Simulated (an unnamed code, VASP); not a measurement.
# One calculation of MgTe, two programs

The input INCAR:

```
PREC = Accurate ; ENCUT = 550
EDIFF = 1E-7 ; ISMEAR = 0
SIGMA = 0.05 ; LREAL = F
LASPH = T ; NELM = 60
ALGO = Fast ; ISIF = 2
LWAVE = F ; LCHARG = T
LELF = T ; LVHAR = T
```

Contents of KPOINTS:

```
Automatic mesh
0
Gamma
  7 7 4
```

File POSCAR:

```
MgTe
4.52
    1.000000000000      0.000000000000      0.000000000000
   -0.500000000000      0.866025403783      0.000000000000
    0.000000000000      0.000000000000      1.621681415929
Te Mg
2 2
Direct
    0.6666666667      0.3333333333      0.8850000000
    0.3333333333      0.6666666667      0.3850000000
    0.6666666667      0.3333333333      0.5000000000
    0.3333333333      0.6666666667      0.0000000000
```

File input.yaml:

```yaml
crystal:
  lattice:
    - [4.52, 0.0, 0.0]
    - [-2.26, 3.9144348251, 0.0]
    - [0.0, 0.0, 7.33]
  atoms:
    - { symbol: Te, position: [0.6666666667, 0.3333333333, 0.885] }
    - { symbol: Te, position: [0.3333333333, 0.6666666667, 0.385] }
    - { symbol: Mg, position: [0.6666666667, 0.3333333333, 0.5] }
    - { symbol: Mg, position: [0.3333333333, 0.6666666667, 0.0] }
hamiltonian:
  xc: lda
  pseudopotentials: { kind: paw }
kpoints:
  mp_grid: { grid: [7, 7, 4] }
scf:
  occupations: { method: gaussian, width: 0.05 }
output:
  forces: true
  stress: true
  eigenvalues: true
```

Alike in both runs: task single point; functional LDA; k mesh 7 × 7 × 4; occupations gaussian, width 0.05 eV; no spin polarisation.

|  | VASP | unnamed code |
| --- | --- | --- |
| version | VASP 6.6.1 | unnamed code |
| potentials or method | VASP PAW LDA potentials, release 64 (Te_GW, Mg_GW) | unnamed-code PAW |
| plane-wave cutoff (eV) | 550 | 420 |
| valence electrons in the cell | 16 | 52 |

The unnamed code gave:

| Item | Value |
| --- | --- |
| gap on the k mesh at the Fermi level (eV) | 2.32 |
| least direct gap on the mesh (eV) | 2.32 |
| pressure (GPa) | -0.1 |
| largest component of the traceless stress (GPa) | 0.79 |
| rms of the force components (eV/Å) | 0.127 |

Question: What did VASP give for the same quantities?

Answer: gap on the k mesh at the Fermi level (eV): 2.34; least direct gap on the mesh (eV): 2.34; pressure (GPa): -0.1; largest component of the traceless stress (GPa): 0.80; rms of the force components (eV/Å): 0.128.

Atom by atom the forces differ by 0.001 eV/Å (rms over components). The two sets of potentials don't hold the same shells in valence.

Caveats: spin-orbit coupling is left out, which moves the levels of the heavy elements; odd divisions of the mesh miss points on the zone boundary, where band edges often lie, so the gap on the mesh can be too wide (unnamed code); the PAW data sets come from PBE, with cores solved anew for the run's functional, which leaves a small shift of forces and pressure (unnamed code).

Run times:

|  | VASP | unnamed code |
| --- | --- | --- |
| wall time | not given | 4 s |
| run on | 1 core | 2 threads |
| processor | Intel Xeon Platinum 8488C (Sapphire Rapids) | Arm Neoverse V1 |
| launch command | `mpirun -np 1 vasp_std > vasp.out` | `dft run input.yaml --threads 2 --pin off --max-ram 5632MiB --backend cpu --events-out ev --progress --plain --runs-dir out` |

Each run was timed once on a shared host, so it is rough. A run may also have computed things that aren't shown. The unnamed code was a development build. These times show the scale of the cost.
